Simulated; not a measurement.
# MgO2 under changes of volume

One of the cells (9.382 Å³/atom); the others are scaled copies at fixed shape and fractional positions:

```
CELL_PARAMETERS angstrom
4.82861 0.00000 0.00000
0.00000 4.82861 0.00000
0.00000 0.00000 4.82861
ATOMIC_POSITIONS crystal
Mg 0.00000 0.00000 0.00000
Mg 0.50000 0.00000 0.50000
Mg 0.50000 0.50000 0.00000
Mg 0.00000 0.50000 0.50000
O 0.58942 0.91058 0.08942
O 0.91058 0.08942 0.58942
O 0.08942 0.58942 0.91058
O 0.41058 0.41058 0.41058
O 0.58942 0.58942 0.58942
O 0.91058 0.41058 0.08942
O 0.08942 0.91058 0.41058
O 0.41058 0.08942 0.91058
```

The cell is a database's computed one.

* Program: an electronic-structure code
* Functional: BPBE
* Potentials or basis: built-in PAW
* Cutoff: 420 eV (not typed: the program's choice for these potentials)
* k mesh: 6 × 6 × 6
* Occupations: fermi-dirac, width 0.05 eV
* Spin: no spin polarisation

```csv
volume (Å³/atom),energy over the lowest point (meV/atom),pressure (GPa),gap on the mesh (eV),largest force (eV/Å)
8.819,46.55,17.2,4.37,0.336
9.007,?,?,?,?
9.194,15.87,9.3,4.12,0.043
9.382,6.91,6.0,4.00,0.089
9.569,1.74,2.9,3.89,0.212
9.757,0.00,0.2,3.78,0.327
9.945,1.24,-2.3,3.68,0.435
```

Question: What does the run at 9.007 Å³/atom give?

Answer: Energy over the lowest point 28.92 meV/atom; pressure 13.0 GPa; gap on the mesh 4.24 eV; largest force 0.184 eV/Å.

Worked out: A Birch-Murnaghan fit of order 3 (a polynomial in V^(-2/3)) to the other rows has its minimum at 9.77 Å³/atom with B0 = V·E''(V) = 135 GPa and B' = 4.2 at fixed shape and positions, which overstates the stiffness. It gives 28.87 meV/atom at 9.007 Å³/atom, against the run's 28.92, and -dE/dV = 13.0 GPa, against 13.0. A straight line through the other rows of the gap, of slope -5.75 eV per unit of ln V, gives 4.24 eV, against the run's 4.24.

Energies are extrapolated to zero smearing.

Caveats: the PAW data sets come from PBE, with cores solved anew for the run's functional, which leaves a small shift of forces and pressure.

A mesh can miss the band edges.

Timing: 7 timed runs behind this (BPBE single point; inputs of 12 atoms) took 4 to 5.8 s of wall time each (median 4.8 s), on 2 threads of Arm Neoverse V1. Launch command: `dft run input.yaml --threads 2 --pin off --max-ram 5120MiB --backend cpu --events-out ev --progress --plain --runs-dir out`. The hosts were shared, so the times are rough. The program was a development build.
